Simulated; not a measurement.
NiI2:

```
I Ni
1.0
     1.94600    1.12352    6.54467
    -1.94600    1.12352    6.54467
     0.00000   -2.24705    6.54467
I Ni
2 1
Direct
  0.75000 0.75000 0.75000
  0.25000 0.25000 0.25000
  0.00000 0.00000 0.00000
```

Base run:

```yaml
Program: an electronic-structure code
Functional: r2SCAN0 form with a typed share of exact exchange
Potentials_or_basis: built-in PAW
Cutoff: "500 eV (not typed: the program's choice for these potentials)"
k_mesh: 5 × 5 × 5
Occupations: fermi-dirac, width 0.05 eV
Spin: collinear spin, ferromagnetic start
Starting_moments: "[0.0, 0.0, 1.0] μB"
```

Its results: band gap on the k mesh 4.47 eV, indirect (least direct gap 4.71 eV); pressure 1.3 GPa; net moment 2.00 μB per cell; site moments I +0.11; Ni +1.71 μB; largest force 0.594 eV/Å.

Problem. The run is repeated on the same cell with these changes: share of exact exchange from 0.35 to 0. What comes out?

Solution. Band gap on the k mesh 0.81 eV, indirect (least direct gap 1.03 eV); pressure 0.2 GPa; net moment 2.00 μB per cell; site moments I +0.19; Ni +1.44 μB; largest force 0.765 eV/Å.

Caveats: the magnetic or orbital state may not be the lowest; odd divisions of the mesh miss points on the zone boundary, where band edges often lie, so the gap on the mesh can be too wide; spin-orbit coupling is left out, which moves the levels of the heavy elements; the PAW data sets come from PBE, with cores solved anew for the run's functional, which leaves a small shift of forces and pressure; the thresholds are loose for stress (some runs).

A k mesh can miss the band edges.

Run times: of two timed runs behind this (inputs of 3 atoms), the shorter needed 19 s of wall time and the longer 3.7 min, on 2 threads of Arm Neoverse V2. Launch command: `dft run input.yaml --threads 2 --pin off --max-ram 5632MiB --backend cpu --events-out ev --progress --plain --runs-dir out`. The hosts were shared with other jobs. The program was a development build.
